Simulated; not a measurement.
# ZrPbO3: the effect of functional

The system is ZrPbO3.

```
Pb Zr O
1.0
     4.20893    0.00000    0.00000
     0.00000    4.20893    0.00000
     0.00000    0.00000    4.20893
Pb Zr O
1 1 3
Direct
  0.50000 0.50000 0.50000
  0.00000 0.00000 0.00000
  0.00000 0.50000 0.00000
  0.00000 0.00000 0.50000
  0.50000 0.00000 0.00000
```

The cell is a database's computed one.

Alike in all runs:

- Program: an electronic-structure code
- Task: band structure
- Potentials or basis: all-electron LAPW, scalar-relativistic
- Basis error allowed: 0.002 eV/atom
- k mesh: 6 × 6 × 6
- Occupations: fermi-dirac, width 0.05 eV
- Spin: no spin polarisation

```csv
functional,cutoff,gap on the mesh (eV),pressure (GPa)
PBEsol,317 eV (chosen from the basis error),?,?
LDA,316 eV (chosen from the basis error),2.17,-11.2
r2SCAN,317 eV (chosen from the basis error),2.73,-5.6
```

What does the run with functional PBEsol give?

gap on the mesh 2.19 eV; pressure -7.4 GPa.

Caveats: spin-orbit coupling is left out, which as a rule narrows the gap of such compounds by several tenths of an eV.

Wall time of the runs with 5 atoms in the input: LDA band structure, 8.5 s; PBEsol band structure, 8.5 s; r2SCAN band structure, 11 s. They ran on 4 threads of Intel Xeon Platinum 8488C (Sapphire Rapids). The times give a sense of scale, and aren't a controlled comparison. The hosts were shared, so the times are rough. The program was a development build.
